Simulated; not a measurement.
A plane-wave DFT run (scalar-relativistic PAW potentials unless the input names others): input and command.

```yaml
crystal:
  lattice:
    - [4.8354285138, 0.0, 0.0]
    - [0.0, 4.8354285138, 0.0]
    - [0.0, 0.0, 6.1781457444]
  atoms:
    - { symbol: Mg, position: [0.5, 0.5, 0.5] }
    - { symbol: Cd, position: [0.0, 0.0, 0.0] }
    - { symbol: Te, position: [0.0, 0.5, 0.2572723958] }
    - { symbol: Te, position: [0.5, 0.0, 0.7427276042] }
basis:
  ecutwfc: 420
kpoints:
  mp_grid: { grid: [6, 6, 4] }
hamiltonian:
  xc: pbe
  hubbard: { sites: [{ species: Cd, l: p, u_eff: -5.0 }] }
scf:
  occupations: { method: gaussian, width: 0.02 }
  max_iter: 50
output:
  forces: true
  eigenvalues: true
  stress: true
```

```bash
dft run input.yaml --threads 1 --pin off --max-ram 2560MiB --backend cpu --events-out ev --progress --plain --runs-dir out
```

Abridged log:
```
Basis set: ecut = 420 eV, 2801 PW (Γ), exchange–correlation on 72×72×90 points (8 copies of the dense FFT grid, shifted against one another)
Bands: 38, of which v1, the nominal top of the filled ones, is band 31 counted from 1 (30 counted from 0)
Symmetry: 8 space group operations
k-points: 30 of 144 (time reversal used)
SCF iter   1: F=—  HF=-24145.013109 eV  |F-HF|=—  |Δ(HF+E_count)|=         —  Δρ=2.71e-2  dr2=1.03e0  ethr=1.62e-3  ⟨swp⟩=1.3  Hψ=6123  notcnv=0
SCF iter   2: F=—  HF=-24143.697015 eV  |F-HF|=—  |Δ(HF+E_count)|=    1.32e0  Δρ=1.17e-2  dr2=1.68e-1  ethr=1.62e-3  ⟨swp⟩=3.6  Hψ=2218  notcnv=0  defer=3
SCF iter   3: F=—  HF=-24143.552777 eV  |F-HF|=—  |Δ(HF+E_count)|=   1.44e-1  Δρ=5.08e-3  dr2=4.22e-2  ethr=2.72e-4  ⟨swp⟩=2.9  Hψ=1584  notcnv=0  defer=60
SCF iter   4: F=—  HF=-24143.547864 eV  |F-HF|=—  |Δ(HF+E_count)|=   4.91e-3  Δρ=1.54e-3  dr2=4.02e-3  ethr=6.80e-5  ⟨swp⟩=3.0  Hψ=1743  notcnv=0  defer=60
SCF iter   5: F=—  HF=-24143.548619 eV  |F-HF|=—  |Δ(HF+E_count)|=   7.54e-4  Δρ=4.62e-4  dr2=5.16e-4  ethr=6.49e-6  ⟨swp⟩=2.0  Hψ=2100  notcnv=0  defer=60
SCF iter   6: F=—  HF=-24143.549036 eV  |F-HF|=—  |Δ(HF+E_count)|=   4.18e-4  Δρ=1.54e-4  dr2=4.19e-5  ethr=8.33e-7  ⟨swp⟩=2.0  Hψ=1571  notcnv=0  defer=60
SCF iter   7: F=—  HF=-24143.549073 eV  |F-HF|=—  |Δ(HF+E_count)|=   3.69e-5  Δρ=4.08e-5  dr2=3.47e-6  ethr=6.76e-8  ⟨swp⟩=2.4  Hψ=1834  notcnv=0  defer=60
SCF iter   8: F=—  HF=-24143.549084 eV  |F-HF|=—  |Δ(HF+E_count)|=   1.09e-5  Δρ=1.04e-5  dr2=1.86e-7  ethr=5.59e-9  ⟨swp⟩=2.0  Hψ=1870  notcnv=0  defer=60
SCF iter   9: F=-24143.549085 eV  HF=-24143.549085 eV  |F-HF|=2.04e-8  |Δ(HF+E_count)|=   5.22e-7  Δρ=3.24e-6  dr2=1.69e-8  ethr=1.61e-10  ⟨swp⟩=11.3  Hψ=5190  notcnv=0
SCF 1 converged in 9 iterations: F = -24143.549085 eV  dr2 = 1.69e-8
SCF converged after 9 iterations
Free energy (F): -24143.549085 eV
Harris-Foulkes:  -24143.549085 eV  (|F-HF|=2.04e-8)
Internal energy: -24143.549085 eV  (E = F + TS)
E sigma→0 (E₀):  -24143.549085 eV
Fermi energy:    5.718473 eV
--- Forces (eV/Å), atoms counted from 1 ---
  atom   1  Mg     0.00000000     0.00000000     0.00000000
  atom   2  Cd     0.00000000     0.00000000     0.00000000
  atom   3  Te     0.00000000     0.00000000    -0.23333320
  atom   4  Te     0.00000000     0.00000000     0.23333320
--- Stress (GPa, compression-positive) ---
       -2.274108       0.000000       0.000000
        0.000000      -2.274108       0.000000
        0.000000       0.000000      -1.255974
  P = ⅓ Tr σ = -1.9347 GPa (-19.347 kbar)
Occupation matrices written to <dir>
```

Problem. Find the fault.

Solution. The fault is an enormous or negative U (hamiltonian.hubbard: not typed → {"sites": [{"species": "Cd", "l": "p", "u_eff": -5.0}]}, the first being the value of the sound run). Setting it back cures it. The run converged all the same, with an energy at zero smearing 687 meV/atom below the reference's (the Hamiltonian itself differs), pressure -1.93 GPa, largest force 0.233 eV/Å, gap on the mesh 1.29 eV, so convergence alone doesn't show that an input is right. A reference run on usual settings, whose relaxation ended at this geometry, converged, and the end of its own relaxation has pressure -0.88 GPa, largest force 0.000 eV/Å, gap on the mesh 1.14 eV (its cell was held, or driven to that pressure on purpose).

The run took 21 s on 1 thread of Arm Neoverse V2, on a shared host, peak memory 0.54 GiB.